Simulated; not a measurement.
**CrAgO₂ (R-3m): the held moment from field and pressure**

The geometry is a structure as deposited in COD, held fixed and not relaxed.

Settings: PBE, 11×11×11 k mesh, Fermi–Dirac smearing of 0.03 eV. PAW means the program on its default frozen-core files. Site moments are integrated in spheres about the atoms.

The input and its command:

```yaml
crystal:
  lattice:
    - [1.4925, 0.8616952768, 6.17]
    - [-1.4925, 0.8616952768, 6.17]
    - [0.0, -1.7233905535, 6.17]
  atoms:
    - { symbol: Cr, position: [0.5, 0.5, 0.5], spin: 3.0 }
    - { symbol: Ag, position: [0.0, 0.0, 0.0] }
    - { symbol: O, position: [0.1119, 0.1119, 0.1119] }
    - { symbol: O, position: [0.8881, 0.8881, 0.8881] }
magnetization:
  spin_polarized: true
kpoints:
  mp_grid: { grid: [11, 11, 11] }
scf:
  occupations: { method: fermi_dirac, width: 0.03 }
  lower_state_search: "off"
hamiltonian:
  xc: pbe
  pseudopotentials: { kind: paw }
output:
  forces: true
  stress: true
  eigenvalues: true
  populations: true
  dos: { projected: true, de: 0.1, e_range: [-8, 5] }
  write_density: true
  write_potential: true
  elf: true
  volumetric_format: npy
```

Command: `dft run input.yaml --threads 2 --pin off --max-ram 6144MiB --backend cpu --events-out ev --progress --plain --runs-dir out`

The free run ends with 3.00 μB per cell. Further runs hold the cell's moment M by two Fermi levels; B is half their difference over μB, positive where the field raises M. Some of them:

| M (μB/cell) | B (T) | ΔF over the free run (meV/cell) | pressure (GPa) |
| --- | --- | --- | --- |
| 3.30 | 23769 | 369.8 | 5.3 |
| 3.75 | 27510 | 1037.9 | 7.2 |

Problem. Another run of the series gave B (T) = -11045, ΔF over the free run (meV/cell) = 166.1, pressure (GPa) = 3.5. Which moment was held?
A. 2.01
B. 2.70
C. 4.50

Solution. B. M (μB/cell) = 2.70.

The whole series:

| M (μB/cell) | B (T) | ΔF over the free run (meV/cell) | pressure (GPa) |
| --- | --- | --- | --- |
| 2.01 | -11209 | 627.3 | 1.2 |
| 2.70 | -11045 | 166.1 | 3.5 |
| 3.30 | 23769 | 369.8 | 5.3 |
| 3.75 | 27510 | 1037.9 | 7.2 |
| 4.50 | 36314 | 2412.5 | 11.4 |

The runs typed with the search for lower states off end where their start leads. These are results for the start and cell typed. The real compound can order otherwise, in a larger cell, or not at all, since semilocal functionals at zero temperature often overstate magnetism.

Run times: 6 timed runs behind this (inputs of 4 atoms) took 13 to 21 s of wall time each (median 18 s), on 2 threads of Arm Neoverse V1. The hosts were shared with other jobs. The program was a development build.
